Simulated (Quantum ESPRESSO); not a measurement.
# SiO2 (R32) in Quantum ESPRESSO: settings compared

The runs below take SiO2 through single point, equation of state, band structure, with LDA, PBE.

Program: Quantum ESPRESSO 7.5. These are calculated values, not measurements. Logs are shortened: lines on timing, memory, paths and dates and some standing lists are left out, and cuts for length are marked.

**1. The crystal as given**

Symmetry: R32, No. 155, trigonal system. Conventional cell: a = 7.951 Å, b = 7.951 Å, c = 7.850 Å, α = 90.00°, β = 90.00°, γ = 120.00°. Around Si (site symmetry 2) lie 4 O at 1.61 to 1.62 Å. Around O (site symmetry 2) lie 2 Si at 1.61 Å. O (site symmetry 2) has 2 Si at 1.62 Å as nearest neighbours.

The cell comes from a database or a generator and needn't be the stable form of this composition.

**2. Single point, LDA, 14.96 Å³/atom**

pw.in

```
&CONTROL
  calculation = 'scf'
  prefix = 'pwscf'
  outdir = './tmp'
  pseudo_dir = './pseudo'
  tprnfor = .true.
  tstress = .true.
  disk_io = 'nowf'
/
&SYSTEM
  ibrav = 0
  nat = 9
  ntyp = 2
  ecutwfc = 45
  ecutrho = 360
  nbnd = 33
  occupations = 'smearing'
  smearing = 'fd'
  degauss = 0.00367493
/
&ELECTRONS
  conv_thr = 1.8d-09
  electron_maxstep = 120
  mixing_beta = 0.5
/
ATOMIC_SPECIES
Si    28.0850 si_lda_v1.uspp.F.UPF
O     15.9990 o_lda_v1.2.uspp.F.UPF
CELL_PARAMETERS angstrom
   3.8944151997    2.2484416639    2.5631287656
  -3.8944151997    2.2484416639    2.5631287656
   0.0000000000   -4.4968833278    2.5631287656
ATOMIC_POSITIONS crystal
Si     0.2843290800    0.5000000000    0.7156709200
Si     0.5000000000    0.7156709200    0.2843290800
Si     0.7156709200    0.2843290800    0.5000000000
O      0.3335183350    0.6664816650    0.0000000000
O      0.6664816650    0.0000000000    0.3335183350
O      0.0000000000    0.3335183350    0.6664816650
O      0.6905117700    0.5000000000    0.3094882300
O      0.5000000000    0.3094882300    0.6905117700
O      0.3094882300    0.6905117700    0.5000000000
K_POINTS automatic
5 5 5 0 0 0
```

Potentials or basis: GBRV 1.5 LDA.

Command:

```
> OMP_NUM_THREADS=1 mpirun -n 2 pw.x -nk 2 -in pw.in > pw.out
```

pw.out:

```text
This program is part of the open-source Quantum ESPRESSO suite
     for quantum simulation of materials; please cite
[... 6 lines left out ...]
     using ibrav=0 with symmetry is DISCOURAGED, use correct ibrav instead

     K-points division:     npool     =       2
     Subspace diagonalization in iterative solution of the eigenvalue problem:
     a serial algorithm will be used

     G-vector sticks info
     --------------------
     sticks:   dense  smooth     PW     G-vecs:    dense   smooth      PW
     Sum        2719    1357    391               104909    37161    5777

     Using Slab Decomposition

     bravais-lattice index     =            0
     lattice parameter (alat)  =       9.7813  a.u.
     unit-cell volume          =     908.7452 (a.u.)^3
     number of atoms/cell      =            9
     number of atomic types    =            2
     number of electrons       =        48.00
     number of Kohn-Sham states=           33
     kinetic-energy cutoff     =      45.0000  Ry
     charge density cutoff     =     360.0000  Ry
     scf convergence threshold =      1.8E-09
     mixing beta               =       0.5000
     number of iterations used =            8  plain     mixing
     Exchange-correlation= SLA  PZ   NOGX NOGC
                           (   1   1   0   0   0   0   0)

     celldm(1)=   9.781334  celldm(2)=   0.000000  celldm(3)=   0.000000
     celldm(4)=   0.000000  celldm(5)=   0.000000  celldm(6)=   0.000000

     crystal axes: (cart. coord. in units of alat)
               a(1) = (   0.752390   0.434393   0.495189 )
               a(2) = (  -0.752390   0.434393   0.495189 )
               a(3) = (   0.000000  -0.868785   0.495189 )

     reciprocal axes: (cart. coord. in units 2 pi/alat)
               b(1) = (  0.664549  0.383678  0.673143 )
               b(2) = ( -0.664549  0.383678  0.673143 )
               b(3) = (  0.000000 -0.767355  0.673143 )

     PseudoPot. # 1 for Si read from file:
     si_lda_v1.uspp.F.UPF
     Pseudo is Ultrasoft + core correction, Zval =  4.0
     Generated by new atomic code, or converted to UPF format
     Using radial grid of  899 points,  6 beta functions with:
                l(1) =   0
                l(2) =   0
                l(3) =   1
                l(4) =   1
                l(5) =   2
                l(6) =   2
     Q(r) pseudized with  8 coefficients,  rinner =    0.900   0.900   0.900
                                                       0.900   0.900

     PseudoPot. # 2 for O  read from file:
     o_lda_v1.2.uspp.F.UPF
     Pseudo is Ultrasoft + core correction, Zval =  6.0
     Generated by new atomic code, or converted to UPF format
     Using radial grid of  737 points,  5 beta functions with:
                l(1) =   0
                l(2) =   0
                l(3) =   1
                l(4) =   1
                l(5) =   2
     Q(r) pseudized with  8 coefficients,  rinner =    0.900   0.900   0.900
                                                       0.900   0.900

     atomic species   valence    mass     pseudopotential
     Si                4.00    28.08500     Si( 1.00)
     O                 6.00    15.99900     O ( 1.00)

      6 Sym. Ops. (no inversion) found

   Cartesian axes

     site n.     atom                  positions (alat units)
         1        Si     tau(   1) = (  -0.1622686  -0.2810575   0.7427838  )
         2        Si     tau(   2) = (  -0.1622686   0.2810575   0.7427838  )
         3        Si     tau(   3) = (   0.3245373   0.0000000   0.7427838  )
         4        O      tau(   4) = (  -0.2505183   0.4343926   0.4951892  )
         5        O      tau(   5) = (   0.5014541  -0.0002411   0.4951892  )
         6        O      tau(   6) = (  -0.2509359  -0.4341515   0.4951892  )
         7        O      tau(   7) = (   0.1433392   0.2482707   0.7427838  )
         8        O      tau(   8) = (   0.1433392  -0.2482707   0.7427838  )
         9        O      tau(   9) = (  -0.2866783   0.0000000   0.7427838  )

     number of k points=    19  Fermi-Dirac smearing, width (Ry)=  0.0037
                       cart. coord. in units 2pi/alat
        k(    1) = (   0.0000000   0.0000000   0.0000000), wk =   0.0160000
        k(    2) = (   0.0000000  -0.1534710   0.1346287), wk =   0.0960000
        k(    3) = (   0.0000000  -0.3069420   0.2692573), wk =   0.0960000
        k(    4) = (  -0.1329098  -0.0767355   0.2692573), wk =   0.0960000
        k(    5) = (  -0.1329098  -0.2302065   0.4038860), wk =   0.1920000
        k(    6) = (  -0.1329098   0.3836775  -0.1346287), wk =   0.1920000
[... 11 lines left out ...]
        k(   18) = (   0.0000000   0.0000000   0.8077720), wk =   0.0320000
        k(   19) = (   0.0000000   0.6138840   0.2692573), wk =   0.0960000

     Dense  grid:   104909 G-vectors     FFT dimensions: (  60,  60,  60)

     Smooth grid:    37161 G-vectors     FFT dimensions: (  45,  45,  45)

     Check: negative core charge=   -0.000001

     Initial potential from superposition of free atoms

     starting charge      47.9982, renormalised to      48.0000
     Starting wfcs are   36 randomized atomic wfcs

     Self-consistent Calculation

     iteration #  1     ecut=    45.00 Ry     beta= 0.50
     Davidson diagonalization with overlap
     ethr =  1.00E-02,  avg # of iterations =  3.9

     total energy              =    -222.87257643 Ry
     estimated scf accuracy    <       2.45313872 Ry

     iteration #  2     ecut=    45.00 Ry     beta= 0.50
     Davidson diagonalization with overlap
     ethr =  5.11E-03,  avg # of iterations =  2.0
[... 50 lines left out ...]
     total energy              =    -223.58952921 Ry
     estimated scf accuracy    <       0.00000009 Ry

     iteration # 10     ecut=    45.00 Ry     beta= 0.50
     Davidson diagonalization with overlap
     ethr =  1.36E-10,  avg # of iterations =  2.0

     End of self-consistent calculation

          k = 0.0000 0.0000 0.0000 (  4667 PWs)   bands (ev):

   -18.9942 -17.2329 -17.2329 -16.7647 -16.5850 -16.5850  -7.9904  -7.9904
    -5.4161  -4.6719  -4.6719  -4.2293  -3.4730  -2.3622  -2.3622  -1.5234
    -1.4347  -1.4347  -1.3629  -0.4311  -0.4311   0.0476   0.0476   0.4328
     6.2393   9.6327  10.3084  10.3572  10.3572  10.8895  10.8895  11.5992
    11.5992

          k = 0.0000-0.1535 0.1346 (  4639 PWs)   bands (ev):

   -18.9208 -17.5551 -17.0353 -16.7393 -16.6302 -16.5363  -8.3229  -7.4594
    -5.3977  -4.7879  -4.6141  -4.2946  -3.4508  -2.4150  -2.2579  -1.7108
    -1.4541  -1.4209  -1.3089  -0.4845  -0.4219  -0.2161   0.2113   0.3483
     6.6098   9.3342  10.1920  10.5199  10.5402  10.8167  11.1638  11.6584
    11.6682

          k = 0.0000-0.3069 0.2693 (  4648 PWs)   bands (ev):

   -18.7631 -17.8672 -16.9689 -16.6785 -16.6436 -16.5315  -8.4726  -6.9105
    -5.3955  -4.9220  -4.5971  -4.4263  -3.4208  -2.4602  -2.1358  -2.0131
    -1.3876  -1.3725  -1.2677  -0.6490  -0.4703  -0.3906   0.1492   0.3826
     7.5193   8.6342   9.7958  10.3886  10.9330  11.1758  11.5563  11.6790
    11.8372

          k =-0.1329-0.0767 0.2693 (  4631 PWs)   bands (ev):

   -18.8198 -17.7883 -16.9589 -16.6929 -16.6666 -16.5078  -8.5035  -7.0074
    -5.4950  -4.7817  -4.5303  -4.4578  -3.4453  -2.4054  -2.1529  -1.9164
    -1.4656  -1.4072  -1.2460  -0.5473  -0.4551  -0.3652   0.1408   0.3708
     7.0435   9.1562  10.1077  10.3244  10.7942  11.1464  11.2240  11.6100
    11.7716

          k =-0.1329-0.2302 0.4039 (  4633 PWs)   bands (ev):

   -18.6649 -17.9667 -17.0399 -16.6947 -16.5973 -16.5198  -8.4121  -6.6642
    -5.5804  -4.9034  -4.6255  -4.4563  -3.4244  -2.4619  -2.2067  -2.0024
    -1.4643  -1.3752  -1.1052  -0.6902  -0.5549  -0.3721   0.0051   0.3864
     7.9496   8.5972   9.8663  10.2555  10.7337  11.2361  11.5574  11.8483
    11.9634

          k =-0.1329 0.3837-0.1346 (  4638 PWs)   bands (ev):

   -18.7230 -17.8008 -17.1536 -16.7081 -16.5676 -16.5431  -8.1732  -7.0510
    -5.3234  -5.0401  -4.7557  -4.3137  -3.4051  -2.5217  -2.1647  -2.0595
    -1.4591  -1.3389  -1.1670  -0.6212  -0.5003  -0.3054   0.0152   0.3293
     7.6377   8.9327   9.8124  10.3513  10.7180  11.0428  11.5279  11.8646
    11.9594

          k =-0.1329 0.2302 0.0000 (  4652 PWs)   bands (ev):

   -18.8758 -17.4619 -17.2594 -16.7301 -16.5644 -16.5641  -7.9477  -7.6788
    -5.2927  -4.8854  -4.7735  -4.2274  -3.4240  -2.4510  -2.2946  -1.7945
    -1.4580  -1.3525  -1.3028  -0.4845  -0.4654  -0.0746  -0.0153   0.3388
     6.8562   9.3518  10.1044  10.5131  10.6120  10.6585  11.3539  11.6006
    11.8407

          k =-0.2658-0.1535 0.5385 (  4634 PWs)   bands (ev):

   -18.5211 -18.0284 -17.2135 -16.7001 -16.5572 -16.5243  -8.0945  -6.5697
    -5.7241  -5.0239  -4.7035  -4.4005  -3.4119  -2.5855  -2.2600  -1.9987
    -1.4946  -1.4170  -0.9202  -0.7180  -0.5958  -0.4034  -0.0798   0.3237
     8.5834   8.7621   9.5849  10.1778  10.4605  11.1058  11.8280  12.0976
    12.1926

          k =-0.2658 0.4604-0.0000 (  4626 PWs)   bands (ev):

   -18.5831 -17.8825 -17.2991 -16.7042 -16.5504 -16.5333  -7.8770  -6.9653
    -5.4477  -5.1094  -4.8124  -4.3104  -3.3931  -2.6294  -2.2001  -2.0728
    -1.4863  -1.4016  -1.0118  -0.6306  -0.5667  -0.3563  -0.0509   0.2774
     8.1385   9.3191   9.5595  10.1053  10.4573  11.0481  11.9324  12.0501
    12.2951

          k = 0.0000 0.0000 0.4039 (  4654 PWs)   bands (ev):

   -18.6934 -17.9810 -16.9497 -16.7407 -16.6084 -16.4837  -8.5377  -6.5952
    -5.7061  -4.7758  -4.6182  -4.4498  -3.4755  -2.3664  -2.2769  -1.9875
    -1.4091  -1.3354  -1.1481  -0.6721  -0.5024  -0.3658  -0.0690   0.4591
     7.5416   9.0707   9.8615  10.4814  10.6381  11.0276  11.4097  11.7530
    11.8861

          k = 0.0000-0.1535 0.5385 (  4638 PWs)   bands (ev):

   -18.5515 -18.0556 -17.1235 -16.7200 -16.5717 -16.4968  -8.2467  -6.4980
    -5.7667  -4.9969  -4.6427  -4.4080  -3.4696  -2.5096  -2.2740  -2.0170
    -1.4482  -1.3675  -0.9312  -0.7189  -0.5944  -0.2993  -0.2117   0.3889
     8.4487   8.6427   9.8665  10.1881  10.5551  10.9250  11.5133  11.9959
    12.0575

          k = 0.0000 0.4604-0.0000 (  4644 PWs)   bands (ev):

   -18.6616 -17.7713 -17.3047 -16.7107 -16.5625 -16.5238  -7.8698  -7.1696
    -5.2947  -5.1361  -4.8322  -4.2744  -3.4119  -2.5506  -2.1851  -2.0936
    -1.5288  -1.2998  -1.0849  -0.5942  -0.5454  -0.2126  -0.1455   0.2563
     7.8205   9.2278   9.8739  10.4442  10.5868  10.7346  11.4966  11.8778
    12.3143

          k = 0.0000 0.3069 0.1346 (  4647 PWs)   bands (ev):

   -18.8009 -17.6110 -17.2445 -16.7024 -16.5966 -16.5276  -8.0739  -7.3360
    -5.3268  -4.9490  -4.7498  -4.2790  -3.4048  -2.4477  -2.2582  -1.8784
    -1.5508  -1.3205  -1.2366  -0.5185  -0.4702  -0.2676   0.1040   0.1947
     7.1755   9.2882  10.3580  10.4189  10.5105  10.8062  11.2921  11.6311
    11.9996

          k =-0.1329-0.0767 0.6731 (  4609 PWs)   bands (ev):

   -18.4070 -18.0710 -17.3357 -16.7040 -16.5638 -16.5012  -7.8131  -6.6456
    -5.7704  -5.1244  -4.7057  -4.3672  -3.4553  -2.6021  -2.2627  -2.0329
    -1.5369  -1.3705  -0.8392  -0.6603  -0.6109  -0.4345  -0.1920   0.2258
     8.7233   9.2105   9.6734  10.1817  10.4737  10.7801  11.5766  12.2338
    12.3632

          k =-0.1329 0.5371 0.1346 (  4633 PWs)   bands (ev):

   -18.5002 -17.8782 -17.4359 -16.6896 -16.5607 -16.5224  -7.6990  -6.9045
    -5.5794  -5.1239  -4.7879  -4.3402  -3.3848  -2.5931  -2.1882  -2.0956
    -1.6393  -1.2709  -0.9588  -0.6221  -0.5649  -0.4464  -0.0948   0.0724
     8.3545   9.3102   9.8838  10.2696  10.6295  10.9680  11.5739  12.0938
    12.4048

          k =-0.1329 0.3837 0.2693 (  4626 PWs)   bands (ev):

   -18.6359 -17.8734 -17.2275 -16.6738 -16.5854 -16.5304  -8.1545  -6.7912
    -5.5302  -5.0026  -4.6641  -4.4281  -3.3764  -2.4835  -2.1597  -2.0512
    -1.6223  -1.2612  -1.1212  -0.6314  -0.5028  -0.4446   0.0037   0.1726
     7.9687   8.8492  10.1138  10.2720  10.8711  11.1291  11.3610  11.9092
    12.2397

          k = 0.3987 0.2302-0.4039 (  4628 PWs)   bands (ev):

   -18.4681 -17.9690 -17.3763 -16.6758 -16.5526 -16.5402  -7.9182  -6.5108
    -5.8279  -5.0703  -4.6157  -4.4935  -3.3623  -2.5394  -2.2005  -2.0535
    -1.7098  -1.2300  -0.9084  -0.6979  -0.5806  -0.4973  -0.1211   0.0690
     8.6209   8.8670   9.8675  10.4992  10.6745  11.2021  11.5427  12.0521
    12.4623

          k = 0.0000 0.0000 0.8078 (  4618 PWs)   bands (ev):

   -18.1456 -18.1378 -17.5993 -16.6874 -16.5615 -16.5107  -7.2061  -6.9223
    -5.8396  -5.2319  -4.7165  -4.3662  -3.4326  -2.6073  -2.2274  -2.0813
    -1.7181  -1.2056  -0.6976  -0.6064  -0.5953  -0.5859  -0.3496  -0.0570
     8.9744   9.5736   9.8573  10.4629  10.5850  10.8808  11.1369  12.4125
    12.6010

          k = 0.0000 0.6139 0.2693 (  4611 PWs)   bands (ev):

   -18.2976 -17.9042 -17.6797 -16.6759 -16.5530 -16.5315  -7.4434  -6.5867
    -5.9650  -5.2158  -4.6337  -4.4466  -3.3660  -2.5742  -2.1673  -2.1294
    -1.8182  -1.0018  -0.8794  -0.6140  -0.5926  -0.5289  -0.3351  -0.1924
     8.8238   9.3506  10.2537  10.3577  10.8356  11.0290  11.3900  11.9719
    12.6232

     the Fermi energy is     4.9688 ev

!    total energy              =    -223.58952923 Ry
     estimated scf accuracy    <          1.1E-09 Ry
     smearing contrib. (-TS)   =      -0.00000000 Ry
     internal energy E=F+TS    =    -223.58952923 Ry

     The total energy is F=E-TS. E is the sum of the following terms:
     one-electron contribution =    -167.13815702 Ry
     hartree contribution      =     105.71550549 Ry
     xc contribution           =     -57.59659570 Ry
     ewald contribution        =    -104.57028200 Ry

     convergence has been achieved in  10 iterations

     Forces acting on atoms (cartesian axes, Ry/au):

     atom    1 type  1   force =     0.00032178    0.00055734   -0.00000000
     atom    2 type  1   force =     0.00032178   -0.00055734    0.00000000
     atom    3 type  1   force =    -0.00064356    0.00000000   -0.00000000
     atom    4 type  2   force =    -0.02588986   -0.00000000   -0.00000000
     atom    5 type  2   force =     0.01294493    0.02242128   -0.00000000
     atom    6 type  2   force =     0.01294493   -0.02242128   -0.00000000
     atom    7 type  2   force =     0.01712099    0.02965442    0.00000000
     atom    8 type  2   force =     0.01712099   -0.02965442    0.00000000
     atom    9 type  2   force =    -0.03424197   -0.00000000   -0.00000000

     Total force =     0.074362     Total SCF correction =     0.000059

     Computing stress (Cartesian axis) and pressure

          total   stress  (Ry/bohr**3)                   (kbar)     P=       93.74
   0.00061916  -0.00000000   0.00000000           91.08       -0.00        0.00
   0.00000000   0.00061916  -0.00000000            0.00       91.08       -0.00
   0.00000000  -0.00000000   0.00067337            0.00       -0.00       99.06

=------------------------------------------------------------------------------=
   JOB DONE.
=------------------------------------------------------------------------------=
```

Wall time 47 s (2 MPI ranks of Arm Neoverse V1, shared host); peak memory 0.54 GiB.

Results:

```
Free energy            : -3042.0905 eV
Pressure               : 9.4 GPa
Largest force          : 0.880 eV/Å
Band gap on the k mesh : 5.78 eV, indirect (least direct gap 5.81 eV)
```

Caveat: an odd mesh through Γ misses points on the zone boundary, where band edges often lie.

**3. Single point, LDA, 15.28 Å³/atom**

pw.in: that of step 2 with these lines changed.

```diff
@@ -29,5 +29,5 @@
 CELL_PARAMETERS angstrom
-   3.8944151997    2.2484416639    2.5631287656
-  -3.8944151997    2.2484416639    2.5631287656
-   0.0000000000   -4.4968833278    2.5631287656
+   3.9218415625    2.2642762819    2.5811795629
+  -3.9218415625    2.2642762819    2.5811795629
+   0.0000000000   -4.5285525637    2.5811795629
 ATOMIC_POSITIONS crystal
```

Potentials or basis: GBRV 1.5 LDA.

Command:

```
> OMP_NUM_THREADS=1 mpirun -n 2 pw.x -nk 2 -in pw.in > pw.out
```

Run time: 51 s. Hardware: 2 MPI ranks of Arm Neoverse V1, shared host; peak memory 0.56 GiB.

It converged, with:

```yaml
Free_energy: -3042.2251 eV
Pressure: 5.5 GPa
Largest_force: 0.547 eV/Å
Band_gap_on_the_k_mesh: 5.71 eV, indirect (least direct gap 5.74 eV)
```

Caveat: an odd mesh through Γ misses points on the zone boundary, where band edges often lie.

**4. Single point, LDA, 15.60 Å³/atom**

pw.in: that of step 3 with these lines changed.

```diff
@@ -29,5 +29,5 @@
 CELL_PARAMETERS angstrom
-   3.9218415625    2.2642762819    2.5811795629
-  -3.9218415625    2.2642762819    2.5811795629
-   0.0000000000   -4.5285525637    2.5811795629
+   3.9488896004    2.2798924738    2.5989813638
+  -3.9488896004    2.2798924738    2.5989813638
+   0.0000000000   -4.5597849476    2.5989813638
 ATOMIC_POSITIONS crystal
```

Command:

```
> OMP_NUM_THREADS=1 mpirun -n 2 pw.x -nk 2 -in pw.in > pw.out
```

Run time: 51 s. Hardware: 2 MPI ranks of Arm Neoverse V1, shared host; peak memory 0.56 GiB.

Results (log left out):

```
Free energy            : -3042.2933 eV
Pressure               : 2.0 GPa
Largest force          : 0.240 eV/Å
Band gap on the k mesh : 5.64 eV, indirect (least direct gap 5.66 eV)
```

Caveat: an odd mesh through Γ misses points on the zone boundary, where band edges often lie.

**5. Single point, LDA, 15.92 Å³/atom**

pw.in: that of step 4 with these lines changed.

```diff
@@ -29,5 +29,5 @@
 CELL_PARAMETERS angstrom
-   3.9488896004    2.2798924738    2.5989813638
-  -3.9488896004    2.2798924738    2.5989813638
-   0.0000000000   -4.5597849476    2.5989813638
+   3.9755720963    2.2952976200    2.6165425814
+  -3.9755720963    2.2952976200    2.6165425814
+   0.0000000000   -4.5905952400    2.6165425814
 ATOMIC_POSITIONS crystal
```

Command:

```
> OMP_NUM_THREADS=1 mpirun -n 2 pw.x -nk 2 -in pw.in > pw.out
```

It took 52 s on 2 MPI ranks of Arm Neoverse V1, shared host; peak memory 0.58 GiB.

It converged, with:

| Item | Value |
| --- | --- |
| Free energy | -3042.3018 eV |
| Pressure | -1.2 GPa |
| Largest force | 0.154 eV/Å |
| Band gap on the k mesh | 5.56 eV, indirect (least direct gap 5.58 eV) |

Caveat: an odd mesh through Γ misses points on the zone boundary, where band edges often lie.

**6. Single point, LDA, 16.24 Å³/atom**

pw.in: that of step 5 with these lines changed.

```diff
@@ -29,5 +29,5 @@
 CELL_PARAMETERS angstrom
-   3.9755720963    2.2952976200    2.6165425814
-  -3.9755720963    2.2952976200    2.6165425814
-   0.0000000000   -4.5905952400    2.6165425814
+   4.0019011556    2.3104987095    2.6338711830
+  -4.0019011556    2.3104987095    2.6338711830
+   0.0000000000   -4.6209974190    2.6338711830
 ATOMIC_POSITIONS crystal
```

Potentials or basis: GBRV 1.5 LDA.

Command:

```
> OMP_NUM_THREADS=1 mpirun -n 2 pw.x -nk 2 -in pw.in > pw.out
```

Run time: 52 s. Hardware: 2 MPI ranks of Arm Neoverse V1, shared host; peak memory 0.58 GiB.

The run converged. Its results:

```yaml
Free_energy: -3042.2562 eV
Pressure: -4.1 GPa
Largest_force: 0.302 eV/Å
Band_gap_on_the_k_mesh: 5.47 eV, indirect (least direct gap 5.49 eV)
```

Caveat: an odd mesh through Γ misses points on the zone boundary, where band edges often lie.

**7. Single point, LDA, 16.55 Å³/atom**

pw.in: that of step 6 with these lines changed.

```diff
@@ -29,5 +29,5 @@
 CELL_PARAMETERS angstrom
-   4.0019011556    2.3104987095    2.6338711830
-  -4.0019011556    2.3104987095    2.6338711830
-   0.0000000000   -4.6209974190    2.6338711830
+   4.0278882549    2.3255023683    2.6509747218
+  -4.0278882549    2.3255023683    2.6509747218
+   0.0000000000   -4.6510047365    2.6509747218
 ATOMIC_POSITIONS crystal
```

Command:

```
> OMP_NUM_THREADS=1 mpirun -n 2 pw.x -nk 2 -in pw.in > pw.out
```

It took 52 s on 2 MPI ranks of Arm Neoverse V1, shared host; peak memory 0.6 GiB.

It converged, with:

- Free energy: -3042.1618 eV
- Pressure: -6.7 GPa
- Largest force: 0.541 eV/Å
- Band gap on the k mesh: 5.37 eV, indirect (least direct gap 5.39 eV)

Caveat: an odd mesh through Γ misses points on the zone boundary, where band edges often lie.

(Part 1 of 2 ends here.)
